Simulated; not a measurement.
Runs of the program on Pb. The structure is hexagonal, space group P6_3/mmc (No. 194). Conventional cell: a = 3.480 Å, b = 3.480 Å, c = 5.590 Å, α = 90.00°, β = 90.00°, γ = 120.00°. Pb (site symmetry -6m2) is surrounded by 12 Pb at 3.44 to 3.48 Å. This isn't the form of Pb at room conditions, which is fcc.

```csv
task,level,spin,cell,cutoff (eV),points for each segment of the path,gap on the mesh (eV),pressure (GPa),relaxed volume (Å³/atom)
relaxation of cell and atoms,RPBE,off,relaxed,420,-,none,0.0,33.10
relaxation of cell and atoms,r2SCAN,off,relaxed,500,-,none,0.0,(c)
relaxation of cell and atoms,PBEsol,off,relaxed,420,-,none,0.0,29.81
band structure,r2SCAN,off,as given,500,14,none,2.9,-
relaxation of cell and atoms,BLYP,off,relaxed,420,-,none,0.0,34.94
band structure,r2SCAN,"SOC, no magnetisation",as given,500,14,none,(b),-
relaxation of cell and atoms,LDA,off,relaxed,420,-,none,0.0,28.86
relaxation of cell and atoms,revPBE,off,relaxed,420,-,none,0.0,(a)
```

Alike in all rows: potentials or basis built-in PAW; k mesh 9 × 9 × 5; smearing fermi-dirac 0.05 eV.

Question: Fill in the values left out.

Answer: (a) 32.68; (b) 3.4; (c) 30.90.

Caveats: the PAW data sets come from PBE, with cores solved anew for the run's functional, which leaves a small shift of forces and pressure; the plane-wave basis is chosen anew once the cell has moved, so the energies of steps on either side of that aren't comparable (some runs); spin-orbit coupling is left out, which moves the levels of the heavy elements (some runs); the volume moved by over 15 % (some runs).

A k mesh can miss the band edges, and rows without SOC leave out spin-orbit coupling on Pb.

A gap of «none» marks a metal or a gap under the smearing width.

Runs at the PBE level aren't shown here.

Time and hardware: 8 timed runs behind this (inputs of 2 atoms) took 4.6 to 36 s of wall time each (median 6.2 s), on 2 threads of Arm Neoverse V2. Among them: PBEsol cell relaxation, 4.6 s; LDA cell relaxation, 5.2 s; BLYP cell relaxation, 6 s; RPBE cell relaxation, 6.5 s; r2SCAN cell relaxation, 18 s; r2SCAN band structure with spin-orbit coupling, 36 s. The times give a sense of scale, and aren't a controlled comparison. The hosts were shared with other jobs. The program was a development build.
